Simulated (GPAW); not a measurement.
# BaLiF3 (Pm-3m) in GPAW: convergence with density grid spacing (A)

Aim: find how far density grid spacing (A) must go before the results for BaLiF3 settle, at PBE. This setting moves, with any that are tied to it; all else stays.

Program: GPAW 26.7.0. These are calculated values, not measurements. Logs are shortened: lines on timing, memory, paths and dates and some standing lists are left out, and cuts for length are marked. The log counts tension as positive stress, the text compression.

### 1 Starting point

Symmetry: Pm-3m, No. 221, cubic system. The conventional cell has a = 3.989 Å, b = 3.989 Å, c = 3.989 Å, α = 90.00°, β = 90.00°, γ = 90.00°. Around Ba (site symmetry m-3m) lie 12 F at 2.82 Å. Around F (site symmetry 4/mmm) lie 2 Li at 1.99 Å. Around Li (site symmetry m-3m) lie 6 F at 1.99 Å.

The cell comes from a database or a generator and needn't be the stable form of this composition.

### 2 With density grid spacing (A) 0.24

Input file run.py:

```python
from ase import Atoms
from ase.dft.bandgap import bandgap
from ase.io import write
from ase.units import GPa
from gpaw import GPAW, PW

atoms = Atoms(['Ba', 'F', 'F', 'F', 'Li'],
              cell=[[3.98858164, 0.0, 0.0],
                    [0.0, 3.98858164, 0.0],
                    [0.0, 0.0, 3.98858164]],
              scaled_positions=[[0.0, 0.0, 0.0],
                                [0.5, 0.0, 0.5],
                                [0.5, 0.5, 0.0],
                                [0.0, 0.5, 0.5],
                                [0.5, 0.5, 0.5]],
              pbc=True)

calc = GPAW(mode=PW(800),
            h=0.24,
            xc='PBE',
            kpts={'size': (5, 5, 5), 'gamma': True},
            occupations={'name': 'fermi-dirac', 'width': 0.05},
            nbands=29,
            convergence={'density': 1e-05, 'energy': 1e-05},
            maxiter=100,
            txt='gpaw.txt')
atoms.calc = calc
energy = atoms.get_potential_energy()
forces = atoms.get_forces()
stress = atoms.get_stress()
calc.write('gs.gpw')
write('result.traj', atoms)
print(f'Energy: {energy:.6f} eV')
print('Forces (eV/A):')
print(forces.round(4))
print('Stress (GPa):', (stress / GPa).round(3))
print('Fermi level:', round(calc.get_fermi_level(), 4), 'eV')
print(f'Gap: {bandgap(calc)[0]:.4f} eV, direct: {bandgap(calc, direct=True)[0]:.4f} eV')
```

Potentials or basis: GPAW PAW data sets (gpaw-data 1.2.1), pw.

Command:

```sh
> OMP_NUM_THREADS=1 python run.py
```

It took 1.5 s on 1 thread of Arm Neoverse V2, shared host; peak memory 0.13 GiB.

The input was rejected before any iteration.

### 3 With density grid spacing (A) 0.2

run.py: that of step 2 with these lines changed.

```diff
@@ -18,3 +18,3 @@
 calc = GPAW(mode=PW(800),
-            h=0.24,
+            h=0.2,
             xc='PBE',
```

Potentials or basis: GPAW PAW data sets (gpaw-data 1.2.1), pw.

Command:

```sh
> OMP_NUM_THREADS=1 python run.py
```

Wall time 11 s (1 thread of Arm Neoverse V2, shared host); peak memory 0.17 GiB.

Results:

* Free energy: -26.5142 eV
* Pressure: 3.0 GPa
* Band gap on the k mesh: 6.67 eV, direct

### 4 With density grid spacing (A) 0.17

run.py: that of step 3 with these lines changed.

```diff
@@ -18,3 +18,3 @@
 calc = GPAW(mode=PW(800),
-            h=0.2,
+            h=0.17,
             xc='PBE',
```

Command:

```sh
> OMP_NUM_THREADS=1 python run.py
```

It took 14 s on 1 thread of Arm Neoverse V2, shared host; peak memory 0.17 GiB.

Results:

| Item | Value |
| --- | --- |
| Free energy | -26.4674 eV |
| Pressure | 2.3 GPa |
| Band gap on the k mesh | 6.67 eV, direct |

### 5 With density grid spacing (A) 0.15

run.py: that of step 4 with these lines changed.

```diff
@@ -18,3 +18,3 @@
 calc = GPAW(mode=PW(800),
-            h=0.17,
+            h=0.15,
             xc='PBE',
```

Command:

```sh
> OMP_NUM_THREADS=1 python run.py
```

Run time: 16 s. Hardware: 1 thread of Arm Neoverse V2, shared host; peak memory 0.18 GiB.

The run converged. Its results:

```
Free energy            : -26.4648 eV
Pressure               : 2.3 GPa
Band gap on the k mesh : 6.67 eV, direct
```

### 6 With density grid spacing (A) 0.13

run.py: that of step 5 with these lines changed.

```diff
@@ -18,3 +18,3 @@
 calc = GPAW(mode=PW(800),
-            h=0.15,
+            h=0.13,
             xc='PBE',
```

Potentials or basis: GPAW PAW data sets (gpaw-data 1.2.1), pw.

Command:

```sh
> OMP_NUM_THREADS=1 python run.py
```

Run time: 17 s. Hardware: 1 thread of Arm Neoverse V2, shared host; peak memory 0.2 GiB.

The run converged. Its results:

```yaml
Free_energy: -26.4639 eV
Pressure: 2.3 GPa
Band_gap_on_the_k_mesh: 6.67 eV, direct
```

### 7 With density grid spacing (A) 0.11

run.py: that of step 6 with these lines changed.

```diff
@@ -18,3 +18,3 @@
 calc = GPAW(mode=PW(800),
-            h=0.13,
+            h=0.11,
             xc='PBE',
```

Command:

```sh
> OMP_NUM_THREADS=1 python run.py
```

Run time: 33 s. Hardware: 1 thread of Arm Neoverse V2, shared host; peak memory 0.26 GiB.

Results (log left out):

* Free energy: -26.4632 eV
* Pressure: 2.3 GPa
* Band gap on the k mesh: 6.67 eV, direct

### 8 With density grid spacing (A) 0.09

run.py: that of step 7 with these lines changed.

```diff
@@ -18,3 +18,3 @@
 calc = GPAW(mode=PW(800),
-            h=0.11,
+            h=0.09,
             xc='PBE',
```

Potentials or basis: GPAW PAW data sets (gpaw-data 1.2.1), pw.

Command:

```sh
> OMP_NUM_THREADS=1 python run.py
```

gpaw.txt:

```text
__  _  _
 | _ |_)|_||  |
 |__||  | ||/\| - 26.7.0

Input parameters:
  mode=PW(ecut=800.0),
  convergence={'density': 1e-05, 'energy': 1e-05},
  h=0.09,
  kpts=MonkhorstPack(size=(5, 5, 5), gamma=True),
  maxiter=100,
  nbands=29,
  occupations=Occupations(name='fermi-dirac', width=0.05),
  xc=XC(name='PBE')

Diagonalizing LCAO Hamiltonian
Converting LCAO to pw mode
   .---------.
  /|         |
 * |         |
 | |         |
 |F|   Li    |
 | .--F------.
 |/    F    /
 Ba--------*

Atoms  # Å, Bohr magnetons
|   | symbol |        x |        y |        z |    initial magnetic moments |
|---|--------|----------|----------|----------|-----------------------------|
| 0 |     Ba | 0.000000 | 0.000000 | 0.000000 | ( 0.0000,  0.0000,  0.0000) |
| 1 |      F | 1.994291 | 0.000000 | 1.994291 | ( 0.0000,  0.0000,  0.0000) |
| 2 |      F | 1.994291 | 1.994291 | 0.000000 | ( 0.0000,  0.0000,  0.0000) |
| 3 |      F | 0.000000 | 1.994291 | 1.994291 | ( 0.0000,  0.0000,  0.0000) |
| 4 |     Li | 1.994291 | 1.994291 | 1.994291 | ( 0.0000,  0.0000,  0.0000) |

Unit cell  # Å
| periodic |        x |        y |        z |  lengths |    angles |
|----------|----------|----------|----------|----------|-----------|
|      yes | 3.988582 | 0.000000 | 0.000000 | 3.988582 | 90.000000 |
|      yes | 0.000000 | 3.988582 | 0.000000 | 3.988582 | 90.000000 |
|      yes | 0.000000 | 0.000000 | 3.988582 | 3.988582 | 90.000000 |

Number of symmetries: 48
Symmetry operations  # r_c * U_cc + t_c -> r_c
|    | kind |            matrix            |
|----|------|------------------------------|
|  0 |  E   |  1, 0, 0,  0, 1, 0,  0, 0, 1 |
|  1 |  σ   |  1, 0, 0,  0, 1, 0,  0, 0,-1 |
|  2 |  σ   |  1, 0, 0,  0, 0, 1,  0, 1, 0 |
|  3 |  C4  |  1, 0, 0,  0, 0, 1,  0,-1, 0 |
|  4 |  C4  |  1, 0, 0,  0, 0,-1,  0, 1, 0 |
|  5 |  σ   |  1, 0, 0,  0, 0,-1,  0,-1, 0 |
|  6 |  σ   |  1, 0, 0,  0,-1, 0,  0, 0, 1 |
|  7 |  C2  |  1, 0, 0,  0,-1, 0,  0, 0,-1 |
|  8 |  σ   |  0, 1, 0,  1, 0, 0,  0, 0, 1 |
|  9 |  C2  |  0, 1, 0,  1, 0, 0,  0, 0,-1 |
| 10 |  C3  |  0, 1, 0,  0, 0, 1,  1, 0, 0 |
| 11 |  S6  |  0, 1, 0,  0, 0, 1, -1, 0, 0 |
| 12 |  S6  |  0, 1, 0,  0, 0,-1,  1, 0, 0 |
| 13 |  C3  |  0, 1, 0,  0, 0,-1, -1, 0, 0 |
| 14 |  C4  |  0, 1, 0, -1, 0, 0,  0, 0, 1 |
| 15 |  S4  |  0, 1, 0, -1, 0, 0,  0, 0,-1 |
| 16 |  C3  |  0, 0, 1,  1, 0, 0,  0, 1, 0 |
| 17 |  S6  |  0, 0, 1,  1, 0, 0,  0,-1, 0 |
| 18 |  σ   |  0, 0, 1,  0, 1, 0,  1, 0, 0 |
| 19 |  C4  |  0, 0, 1,  0, 1, 0, -1, 0, 0 |
| 20 |  C2  |  0, 0, 1,  0,-1, 0,  1, 0, 0 |
| 21 |  S4  |  0, 0, 1,  0,-1, 0, -1, 0, 0 |
| 22 |  S6  |  0, 0, 1, -1, 0, 0,  0, 1, 0 |
| 23 |  C3  |  0, 0, 1, -1, 0, 0,  0,-1, 0 |
| 24 |  S6  |  0, 0,-1,  1, 0, 0,  0, 1, 0 |
| 25 |  C3  |  0, 0,-1,  1, 0, 0,  0,-1, 0 |
| 26 |  C4  |  0, 0,-1,  0, 1, 0,  1, 0, 0 |
| 27 |  σ   |  0, 0,-1,  0, 1, 0, -1, 0, 0 |
| 28 |  S4  |  0, 0,-1,  0,-1, 0,  1, 0, 0 |
| 29 |  C2  |  0, 0,-1,  0,-1, 0, -1, 0, 0 |
| 30 |  C3  |  0, 0,-1, -1, 0, 0,  0, 1, 0 |
| 31 |  S6  |  0, 0,-1, -1, 0, 0,  0,-1, 0 |
| 32 |  C4  |  0,-1, 0,  1, 0, 0,  0, 0, 1 |
| 33 |  S4  |  0,-1, 0,  1, 0, 0,  0, 0,-1 |
| 34 |  S6  |  0,-1, 0,  0, 0, 1,  1, 0, 0 |
| 35 |  C3  |  0,-1, 0,  0, 0, 1, -1, 0, 0 |
| 36 |  C3  |  0,-1, 0,  0, 0,-1,  1, 0, 0 |
| 37 |  S6  |  0,-1, 0,  0, 0,-1, -1, 0, 0 |
| 38 |  σ   |  0,-1, 0, -1, 0, 0,  0, 0, 1 |
| 39 |  C2  |  0,-1, 0, -1, 0, 0,  0, 0,-1 |
| 40 |  σ   | -1, 0, 0,  0, 1, 0,  0, 0, 1 |
| 41 |  C2  | -1, 0, 0,  0, 1, 0,  0, 0,-1 |
| 42 |  C2  | -1, 0, 0,  0, 0, 1,  0, 1, 0 |
| 43 |  S4  | -1, 0, 0,  0, 0, 1,  0,-1, 0 |
| 44 |  S4  | -1, 0, 0,  0, 0,-1,  0, 1, 0 |
| 45 |  C2  | -1, 0, 0,  0, 0,-1,  0,-1, 0 |
| 46 |  C2  | -1, 0, 0,  0,-1, 0,  0, 0, 1 |
| 47 |  i   | -1, 0, 0,  0,-1, 0,  0, 0,-1 |

BZ-sampling:
  Number of BZ points: 125
  Number of IBZ points: 10

  Monkhorst-Pack size: [5, 5, 5]
  Monkhorst-Pack shift: [0, 0, 0]

K-points  # in reciprocal-cell coordinates
|   |                                coordinates |     weight |
|---|--------------------------------------------|------------|
| 0 | (  0.00000000,   0.00000000,   0.00000000) | 0.00800000 |
| 1 | (  0.20000000,   0.00000000,   0.00000000) | 0.04800000 |
| 2 | (  0.20000000,   0.20000000,   0.00000000) | 0.09600000 |
| 3 | (  0.20000000,   0.20000000,   0.20000000) | 0.06400000 |
| 4 | (  0.40000000,   0.00000000,   0.00000000) | 0.04800000 |
| 5 | (  0.40000000,   0.20000000,   0.00000000) | 0.19200000 |
| 6 | (  0.40000000,   0.20000000,   0.20000000) | 0.19200000 |
| 7 | (  0.40000000,   0.40000000,   0.00000000) | 0.09600000 |
| 8 | (  0.40000000,   0.40000000,   0.20000000) | 0.19200000 |
| 9 | (  0.40000000,   0.40000000,   0.40000000) | 0.06400000 |

Plane wave coefficients: 3282
Cutoff: 800.0 eV

Spin-components: 1 (collinear spins)
Bands:           29
Projectors:      24
Spin-degeneracy: 2
Datatype:        complex128

Parallelization:
  kpt:    1
  domain: 1
  band:   1

Density:
  Valence electrons: 32.0
  Components: 1
  Grid points: [45 45 45]
  Charge: 0.0  # |e|

Potential:
  Grid points: [45 45 45]

species:
  Ba:
    name:    Barium
    Z:       56.0
    valence: 10
    core:    46
    charge:  0.0  # [|e|]
    compensation charges:
      type: gauss
      rc: 0.37  # [Å]
      lmax: 2
    cutoffs:
      filter: 2.06  # [Å]
      core: 2.33  # [Å]
    projectors
    | kind |    occ | energy [eV] | rcut [Å] |
    |------|--------|-------------|----------|
    |   5s |  2.000 |     -33.644 |    1.164 |
    |   6s |  2.000 |      -3.229 |    1.164 |
    |   5p |  6.000 |     -18.744 |    1.164 |
    |    p |        |       0.000 |    1.164 |
    |    d |        |       0.000 |    1.164 |
    |    d |        |      27.211 |    1.164 |

    Using partial waves for Ba as LCAO basis

  F:
    name:    Fluorine
    Z:       9.0
    valence: 7
    core:    2
    charge:  0.0  # [|e|]
    compensation charges:
      type: gauss
      rc: 0.20  # [Å]
      lmax: 2
    cutoffs:
      filter: 1.14  # [Å]
      core: 0.74  # [Å]
    projectors
    | kind |    occ | energy [eV] | rcut [Å] |
    |------|--------|-------------|----------|
    |   2s |  2.000 |     -29.898 |    0.635 |
    |   2p |  5.000 |     -11.110 |    0.635 |
    |    s |        |      -2.687 |    0.635 |
    |    p |        |      16.102 |    0.635 |
    |    d |        |       0.000 |    0.635 |

    Using partial waves for F as LCAO basis

  Li:
    name:    Lithium
    Z:       3.0
    valence: 1
    core:    2
    charge:  0.0  # [|e|]
    compensation charges:
      type: gauss
      rc: 0.33  # [Å]
      lmax: 2
    cutoffs:
      filter: 1.91  # [Å]
      core: 2.55  # [Å]
    projectors
    | kind |    occ | energy [eV] | rcut [Å] |
    |------|--------|-------------|----------|
    |   2s |  1.000 |      -2.874 |    1.058 |
    |   2p |  0.000 |      -1.090 |    1.058 |
    |    s |        |      24.337 |    1.058 |

    Using partial waves for Li as LCAO basis

Reference energy: -229622.872687  # eV

eigensolver:
  PPCG
  Converge bands: occupied
  niter=2

density mixing:
  MSR1-Mixer
  Pratt-step length: 0.05
  Maximum mixing coefficient: 0.75
  Old densities: 10
  SVD Regularization: 0.005
  Good broyden scale: 1.0
  Trust region scale: 1.0
  Backstep threshold: 4.0
  History deletion threshold: 6.0
  Fourier metric: weight=20.0, sigma=0.015

occupation numbers:
  Fermi-Dirac:
    width: 0.0500  # eV

poisson solver:
  ecut: 6400.0  # eV

xc functional:
  name: PBE with 2 nearest neighbor stencil

convergence criteria:
[... 6 lines left out ...]
|iter     | |      energy | eigst |  dens |
|---------|-|-------------|-------|-------|
|iter:   1| |  -27.681058 | -0.46 |       |
|iter:   2| |  -27.380634 | -2.34 | -1.13 |
|iter:   3| |  -26.457505 | -0.86 | -1.18 |
|iter:   4| |  -26.452569 | -2.86 | -1.61 |
|iter:   5| |  -26.462231 | -3.49 | -1.90 |
|iter:   6| |  -26.463033 | -4.81 | -2.57 |
|iter:   7| |  -26.463077 | -6.07 | -3.31 |
|iter:   8| |  -26.463080c| -6.99 | -3.86 |
|iter:   9| |  -26.463080c| -7.86c| -4.96 |
|iter:  10| |  -26.463080c| -8.20c| -5.35c|

Converged in 10 steps
Energy contributions relative to reference atoms: (reference = -229622.872687)

Energy contributions:
  Kinetic:          33.182954
  Coulomb:         -31.017122
  Zero:              0.220752
  External:          0.000000
  Xc:              -28.849664
  Entropy:           0.000000
  Spinorbit:         0.000000
  ----------------------------
  Free energy:     -26.463080
  Extrapolated:    -26.463080

dipole moment: (-36.029746, -36.029746, -36.029746)  # |e|*Ang

Fermi level: 6.422
Eigenvalues  # (at kpt = [0.000, 0.000, 0.000])
| band index |      eig [eV] | occ [0-2] |
|------------|---------------|-----------|
|          0 |       -20.278 |     2.000 |
|        ... |               |           |
|          8 |         1.413 |     2.000 |
|          9 |         1.413 |     2.000 |
|         10 |         2.462 |     2.000 |
|         11 |         2.462 |     2.000 |
|         12 |         2.462 |     2.000 |
|         13 |         3.274 |     2.000 |
[... 8 lines left out ...]
|         22 |        20.126 |     0.000 |
|         23 |        20.126 |     0.000 |
|        ... |               |           |
|         28 |        24.922 |     0.000 |

Gap: 6.673 eV
Transition (v -> c):
  (s=0, k=0, n=15, [0.00, 0.00, 0.00]) -> (s=0, k=0, n=16, [0.00, 0.00, 0.00])
No difference between direct/indirect transitions

Forces  # eV/Ang
|        x |       y |       z |
|----------|---------|---------|
|  0.00000 | 0.00000 | 0.00000 |  # Ba   0
|  0.00000 | 0.00000 | 0.00000 |  # F    1
|  0.00000 | 0.00000 | 0.00000 |  # F    2
| -0.00000 | 0.00000 | 0.00000 |  # F    3
| -0.00000 | 0.00000 | 0.00000 |  # Li   4

Stress tensor  # eV/Ang^3
|         x |         y |         z |
|-----------|-----------|-----------|
| -0.014275 | -0.000000 |  0.000000 |
| -0.000000 | -0.014275 |  0.000000 |
|  0.000000 |  0.000000 | -0.014275 |

# Writing to gs.gpw (mode='')
```

Run time: 48 s. Hardware: 1 thread of Arm Neoverse V2, shared host; peak memory 0.32 GiB.

What came out:

| Quantity | Value |
| --- | --- |
| Free energy | -26.4631 eV |
| Pressure | 2.3 GPa |
| Band gap on the k mesh | 6.67 eV, direct |

### 9 Result

| density grid spacing (A) | energy less the tightest run, at zero smearing (meV/atom) | pressure (GPa) | SCF cycles | CPU time (s) | peak memory (GiB) |
| --- | --- | --- | --- | --- | --- |
| 0.24 | refused | - | - | - | - |
| 0.2 | -10.22 | 2.98 | 10 | 11 | 0.17 |
| 0.17 | -0.86 | 2.34 | 10 | 14 | 0.17 |
| 0.15 | -0.35 | 2.29 | 10 | 16 | 0.18 |
| 0.13 | -0.16 | 2.29 | 10 | 17 | 0.2 |
| 0.11 | -0.03 | 2.29 | 10 | 33 | 0.26 |
| 0.09 | 0.00 | 2.29 | 10 | 48 | 0.32 |

Against the tightest run, the energy stays within 1 meV/atom from 0.17 on; the pressure stays within 0.1 GPa from 0.17 on. The tightest run that finished is the yardstick and may itself not be fully converged.

Caveats: spin-orbit coupling is left out, which moves the levels of the heavy elements; an odd mesh through Γ misses points on the zone boundary, where band edges often lie.
